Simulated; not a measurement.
## One structure, 3 elements: TiPt3, ZrPt3, HfPt3

Plane-wave DFT with scalar-relativistic PAW potentials, cutoff 500 eV, Γ-centred meshes chosen by cell and gap, Gaussian smearing with energies taken to zero width. Every cell was relaxed (cell and atoms) in a run of its own, within the symmetry of its start. Functional: r2SCAN.

All members share space group Pm-3m and the same sites; only the element on one set of sites changes (Ti, Zr, Hf). Members needn't be the stable form of their composition. Energies over the elements, where given, are against the elements' standard states in the same functional (H₂, N₂, O₂ and halogens uncorrected, Hg as a solid). The first member:

Space group Pm-3m (No. 221). a = 3.921 Å, b = 3.921 Å, c = 3.921 Å, α = 90.00°, β = 90.00°, γ = 90.00°
| atom | site | symmetry | x | y | z |
| --- | --- | --- | --- | --- | --- |
| Ti | 1a | m-3m | 0.0000 | 0.0000 | 0.0000 |
| Pt | 3c | 4/mm.m | 0.0000 | 0.5000 | 0.5000 |

| compound | V (Å³/atom) | a (Å) | energy over elements (eV/atom) |
| --- | --- | --- | --- |
| TiPt3 | 15.07 | 3.921 | -0.918 |
| HfPt3 | 16.08 | 4.007 | -1.143 |

Q: Predict the member with Zr.

A: V (Å³/atom) 16.27, a (Å) 4.022, energy over elements (eV/atom) -1.106. Interpolating linearly in period between Ti and Hf would give 15.58 Å³/atom (4.2 % too small), with -1.031 eV/atom over the elements. Over the whole series the volume has no steady trend down the group (least for Ti); all are metallic on the mesh; binding against the elements strengthens. Hf is no larger than Zr here (16.08 against 16.27 Å³/atom), as one expects from the lanthanide contraction and relativistic shrinking of 6s.

Spin-orbit coupling is left out, which matters for the bands of heavy elements.

Run times: 7 timed runs behind this took 7.5 to 88 s of wall time each (median 35 s), on 1 to 4 threads of Arm Neoverse V2 or virtual AMD Turin (Zen 5), where recorded. Launch command of the longest: `dft run input.yaml --threads 1 --pin off --max-ram 2560MiB --backend cpu --events-out ev --progress --plain --runs-dir out`. Some hosts were shared, and the program was a development build.
